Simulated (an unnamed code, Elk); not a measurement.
## Mn L2,3-edge absorption of MnRh

```xyz
2
Lattice="2.7789 0.0000 0.0000 0.0000 2.7789 0.0000 0.0000 0.0000 3.5600" Properties=species:S:1:pos:R:3 pbc="T T T"
Mn    0.0000    0.0000    0.0000
Rh    1.3895    1.3895    1.7800
```

Atoms are numbered in the order listed.

The conventional cell has a = 2.779 Å, b = 2.779 Å, c = 3.560 Å, α = 90.00°, β = 90.00°, γ = 90.00°. Mn (atom 1) has 8 Rh at 2.65 Å and 4 Mn at 2.78 Å as nearest neighbours. Rh (atom 2) has 8 Mn at 2.65 Å and 4 Rh at 2.78 Å as nearest neighbours.

The cell comes from COD entry 1538826, which wasn't checked; take it as a given geometry.

Runs of this kind can end on a higher state of the open shell or of the magnetic order, so this needn't be the ground state of the method.

Computed with DFT, PBE, all-electron APW+lo, Dirac cores, scalar-relativistic bands with second-variational spin-orbit coupling in Elk 11.2.3 with local patches.

Sampling and basis: a Γ-centred 10×10×8 k mesh, Fermi–Dirac smearing of 0.272 eV, R·Kmax = 8 on the mean sphere radius, lmax = 10, spin-polarised from start moments Mn1 up, magnetisation along z, ending with a spin moment of 3.14 μB in the cell; the unnamed code's LAPW agrees with Elk's plain run of this crystal in finding no gap and within 0.2 μB a magnetic atom in the moment (where the two part, Elk's levels and gaps are left out); second-variational spin–orbit splittings of p shells run somewhat low.

The Mn 2p shell is put among the bands by a local orbital, and Im ε is summed over dipole transitions between independent particles: no core hole and no many-body shifts, Lorentzian width 0.27 eV, then smoothed by a Gaussian of σ = 0.45 eV. The mean is that of the xx, yy and zz components. Energies count from the threshold (the core level to the lowest empty state), 619 eV on the Kohn–Sham scale; measured edges lie higher. Transitions from the deeper spin–orbit partner start 10.7 eV higher, and overlap the range shown. Heights depend on the basis, and the smearing of the occupations adds weight just under the threshold. Peak positions grow less certain, by 1 to 2 eV, past some 12 eV over an onset, and fine ripples come from the finite k mesh.

(1) Where do the distinct peaks (prominence of 5 units or more within the range shown) of the orientation-averaged spectrum lie (height, with the largest as 100)?

(2) Tabulate the spectrum, scaled to 100 at the maximum of the mean.

## Answers

(1) 1.8 eV (100), 12.5 eV (52).

(2) 
```tsv
E − threshold (eV)	mean	E ∥ x	E ∥ y	E ∥ z
-1.4	4	4	4	4
-0.8	9	9	9	9
-0.2	24	25	25	22
0.4	51	53	53	48
1.1	81	81	81	81
1.7	99	96	96	106
2.3	91	88	88	97
2.9	60	59	59	61
3.6	34	34	34	33
4.2	22	23	23	22
4.8	17	17	17	16
5.5	14	14	14	13
6.1	11	11	11	10
6.7	9	9	9	9
7.3	9	9	9	9
8.0	11	10	10	11
8.6	13	13	13	13
9.2	14	14	14	14
9.8	17	18	18	16
10.5	26	28	28	23
11.1	38	40	40	35
11.7	46	47	47	46
12.4	52	51	51	53
13.0	49	47	47	51
13.6	35	35	35	36
14.2	25	25	25	25
14.9	20	20	20	20
15.5	17	17	17	17
16.1	15	15	15	16
16.7	15	14	14	15
17.4	14	14	14	14
18.0	14	14	14	14
```

Wall-clock times with 2 atoms in the input: unnamed code, 1.9 min on one thread of Intel Xeon Platinum 8559C (Emerald Rapids). The times give a sense of scale. Some hosts were shared, so the times are rough. The unnamed code was a development build.
